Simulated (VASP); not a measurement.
Runs of VASP 6.6.1 on CdAu. Symmetry: Pm-3m, No. 221, cubic system. Conventional cell: a = 3.320 Å, b = 3.320 Å, c = 3.320 Å, α = 90.00°, β = 90.00°, γ = 90.00°. Au (site symmetry m-3m) is surrounded by 8 Cd at 2.88 Å. Around Cd (site symmetry m-3m) lie 8 Au at 2.88 Å. 

```csv
task,level,potentials or basis,spin,cell,k mesh,cutoff (eV),smearing,grid for exact exchange (PRECFOCK),exchange at q = 0,optimiser,mesh quality,gap on the mesh (eV),pressure (GPa)
single point,HF+D3(BJ),"VASP PAW PBE potentials, release 64 (Au, Cd)","SOC, no magnetisation",volume scaled by 1.15,4 × 4 × 4,500,fermi-dirac 0.02 eV,Fast,truncated,-,coarse,-,-19.9
relaxation of cell and atoms,vdW-DF-cx,"VASP PAW PBE potentials, release 64 (Au, Cd)","SOC, no magnetisation",relaxed,6 × 6 × 6,600,methfessel-paxton 0.2 eV,-,-,LBFGS,not flagged,-,0.0
single point,PBE0+TS-HI,"VASP PAW PBE potentials, release 54 (Au, Cd)",off,as given,4 × 4 × 4,520,gaussian 0.1 eV,Normal,truncated,-,coarse,none,-1.3
electron localisation function,revPBE+D3,"VASP PAW PBE potentials, release 54 (Au, Cd)",off,volume scaled by 1.25,8 × 8 × 8,520,methfessel-paxton 0.1 eV,-,-,-,not flagged,none,-4.6
electrostatic potential,PBEsol+rVV10,"VASP PAW PBE potentials, release 64 (Au, Cd)","SOC, no magnetisation",volume scaled by 0.92,6 × 6 × 6,520,tetrahedron,-,-,-,not flagged,-,(a)
```

**Question.** Estimate the missing entries.

**Answer.** (a) 11.0.

Caveats: some runs use coarse meshes; the PAW data sets were made with another functional, which shifts forces and pressure a little; pairwise dispersion overbinds metals, which lowers pressure and volume (some runs).

A k mesh can miss the band edges, and rows without SOC leave out spin-orbit coupling on Au, Cd.

A gap of «none» marks a metal or a gap under the smearing width.

Runs at the PBE level aren't shown here.

Time and hardware: 5 timed runs behind this (inputs of 2 atoms) took 12 s to 33 min of wall time each (median 5.3 min), on one MPI rank of Intel Xeon Platinum 8488C (Sapphire Rapids). Of these: vdW-DF-cx cell relaxation with spin-orbit coupling, 5.3 min; HF+D3(BJ) single point with spin-orbit coupling, 33 min. Launch command of the longest: `mpirun -np 1 vasp_ncl > vasp.out`. Each time covers all that its run computed. The hosts were shared with other jobs.
